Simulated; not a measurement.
**GaP: from supercell energies to defect levels (Ge on the Ga site)**

Theory: DFT PBE, scalar-relativistic, plane waves, PAW. (420 eV cutoff, 2×2×2 k-mesh, shifted by half a step, Gaussian smearing of 0.01 eV, collinear spin in charge 0 alone)

Host crystal, relaxed:

```
Ga P
1.0
     0.00000    2.75256    2.75256
     2.75256    0.00000    2.75256
     2.75256    2.75256    0.00000
Ga P
1 1
Cartesian
  0.0000 0.0000 0.0000
  1.3763 1.3763 1.3763
```

The Ge on the Ga site was set at (0.000, 0.000, 0.000) of the host cell, in a supercell of 32 sites (667 Å³), relaxed at fixed cell in each charge q. The host's Kohn–Sham gap is 1.58 eV and its static dielectric constant 12.9 (mean). For each charge: the supercell's free energy over the neutral one with q electrons exchanged at the valence band top, F(q) − F(0) + qE_v; the image-charge term; and the term that aligns the potential far from the defect with the host's.

```csv
q,F(q) − F(0) + qE_v (eV),image charge (eV),alignment (eV)
+1,-1.508,0.185,0.046
0,0.000,0.000,0.000
-1,1.529,0.185,-0.113
```

Problem. Add the terms and find the levels between neighbouring charges, ε(q/q′) = [A(q′) − A(q)]/(q − q′), with and without the two corrections.

Solution. A(q): -1.277 eV for +1, 0.000 eV for 0, 1.601 eV for -1.
```
 level corrected (eV over E_v) uncorrected (eV)
(+1/0)                     1.28              1.51
(0/-1)                     1.60              1.53
```

As a check, a point charge in a simple cubic cell of this volume has q²αe²/(2εL) = 0.182 q² eV (e² = 14.40 eV Å, α = 2.837, L = 8.74 Å); the shape of the real cell can change it somewhat. The term grows as q², so it pushes donor levels down and acceptor levels up. The program doubts the alignment for q = +1, -1, so levels beside it are uncertain by about that term.

Problem. Which of these charges is lowest with the Fermi level at the valence band top, at mid-gap and at the conduction band bottom?

Solution. The line A(q) + qE_F that lies lowest gives the charge: +1 at E_F = 0.00 eV, +1 at E_F = 0.79 eV, 0 at E_F = 1.58 eV. (0/-1) falls outside this Kohn–Sham gap, so the change of charge isn't reached within it; the real gap is usually wider and may hold a localised level, while a level that comes from a carrier in the host's bands only marks the band edge and moves with it. In charge 0 the cell has partly filled levels, from a carrier spread over the host's bands, a defect level that the small cell broadens into a band, or a degenerate defect level that the symmetric start can't split, so the levels beside it are doubtful. Charges beyond those computed could lie lower near the band edges.

Problem. The neutral defect forms at 1.68 eV with atoms taken from and returned to the elements. What are the formation energies at those three Fermi levels, and what share of sites would hold the defect at 1200 K with E_F at mid-gap, if the host still stood at that temperature?

Solution. E_f = E_f(0) + A(q) + qE_F = 0.40, 1.19, 1.68 eV. In the dilute limit the share is exp(−E_f/k_BT) = exp(−1.193/0.1034) = 9.8×10⁻⁶, leaving out degeneracy and vibrational entropy. Both elements stand at their elemental potentials, a limit that the host or competing compounds often put out of reach. The small cell and the narrow Kohn–Sham gap leave errors of tenths of an eV or more, which change the share by orders of magnitude.

Time and hardware: 7 of the runs behind this (inputs of 2 to 32 atoms) took 1.4 to 97 s of wall time each (median 28 s), on 1 to 4 threads of Arm Neoverse V1 (where recorded). For example: PBE single point, 14 s on 4 threads; PBE relaxation (3 runs), 43 to 97 s each on 4 threads. Launch command of the longest: `dft run input.yaml --threads 4 --pin off --max-ram 6144MiB --backend cpu --events-out ev --progress --plain --runs-dir out`. This isn't a like-for-like benchmark. Some machines were shared, and the program was a development build.
